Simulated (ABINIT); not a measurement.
Runs of ABINIT 10.8.3 (patched build) on HfS2. Symmetry: P-3m1, No. 164, trigonal system. Conventional cell: a = 3.640 Å, b = 3.640 Å, c = 6.056 Å, α = 90.00°, β = 90.00°, γ = 120.00°. Hf (site symmetry -3m) has 6 S at 2.54 Å as nearest neighbours. Around S (site symmetry 3m) lie 3 Hf at 2.54 Å. The cell is a database's computed one.

| task | level | potentials or basis | spin | k mesh | cutoff (eV) | smearing | fine-grid cutoff | most SCF steps | gap on the mesh (eV) | pressure (GPa) | largest force (eV/Å) |
| --- | --- | --- | --- | --- | --- | --- | --- | --- | --- | --- | --- |
| single point | PBE | JTH PAW PBE v2.0 | off | 8 × 8 × 5 | 653 | fermi-dirac 0.05 eV | 1251.72 eV | - | 1.22 | 1.5 | 0.16 |
| single point | LDA | JTH PAW PBE v2.0 | off | 8 × 8 × 5 | 653 | fermi-dirac 0.05 eV | 1251.72 eV | - | 1.06 | -4.1 | 0.23 |
| single point | PBEsol | JTH PAW PBE v2.0 | off | 8 × 8 × 5 | 653 | fermi-dirac 0.05 eV | 1251.72 eV | - | 1.13 | -1.7 | (a) |
| single point | revPBE | JTH PAW PBE v2.0 | off | 8 × 8 × 5 | 653 | fermi-dirac 0.05 eV | 1251.72 eV | - | 1.27 | 3.2 | 0.23 |
| single point | WC | JTH PAW PBE v2.0 | off | 8 × 8 × 5 | 653 | fermi-dirac 0.05 eV | 1251.72 eV | - | 1.14 | -1.5 | 0.04 |
| band structure | SOGGA | JTH PAW PBE v2.0 | SOC, no magnetisation | 8 × 8 × 5 | 544 | fermi-dirac 0.05 eV | 1088.46 eV | - | 1.07 | -2.5 | 0.09 |
| single point | PBE0 | SPMS NC PBE v1.0 | off | 6 × 6 × 4 | 490 | fixed | - | 60 | 2.80 | 0.5 | - |
| single point | PW91 | JTH PAW PBE v2.0 | off | 8 × 8 × 5 | 653 | fermi-dirac 0.05 eV | 1251.72 eV | - | (b) | 1.3 | 0.14 |
| single point | BLYP | JTH PAW PBE v2.0 | off | 8 × 8 × 5 | 653 | fermi-dirac 0.05 eV | 1251.72 eV | - | 1.25 | 5.3 | 0.38 |
| single point | PBE | SPMS NC PBE v1.0 | off | 6 × 6 × 4 | 490 | fixed | - | - | 1.24 | 1.6 | 0.19 |
| band structure | revPBE | JTH PAW PBE v2.0 | SOC, no magnetisation | 8 × 8 × 5 | 544 | fermi-dirac 0.05 eV | 1088.46 eV | - | 1.23 | 3.2 | 0.23 |
| single point | RPBE | JTH PAW PBE v2.0 | off | 8 × 8 × 5 | 653 | fermi-dirac 0.05 eV | 1251.72 eV | - | 1.29 | 3.7 | 0.27 |

Alike in all rows: cell as given.

Task: Estimate the missing entries.

Result: (a) 0.05; (b) 1.21.

Caveats: spin-orbit coupling is left out, which moves the levels of the heavy elements (some runs); this functional lacks dispersion, which binds the layers, so the pressure and a relaxed spacing across them are unreliable (some runs); the PAW data sets were made with another functional, which shifts forces and pressure a little (some runs); an odd mesh through Γ misses points on the zone boundary, where band edges often lie (some runs); the potentials were made for another functional, which shifts forces and pressure (some runs).

A k mesh can miss the band edges, and rows without SOC leave out spin-orbit coupling on Hf.

Time and hardware: 12 timed runs behind this (inputs of 3 atoms) took 3.2 s to 30 min of wall time each (median 58 s), on 1 to 8 threads or MPI ranks of Arm Neoverse V2 or Intel Xeon 6975P-C (Granite Rapids). Among them: PBE single point (2 runs), 3.2 to 55 s each on 1 to 8 threads or MPI ranks; BLYP single point, 56 s on one thread; RPBE single point, 57 s on one thread; PW91 single point, 61 s on one thread; revPBE band structure with spin-orbit coupling, 9.9 min on one thread; PBE0 single point, 30 min on 8 MPI ranks. Launch command of the longest: `mpirun --bind-to none -np 8 abinit run.abi > log 2>&1`. Each time covers all that its run computed. The hosts were shared with other jobs, which can slow a run.
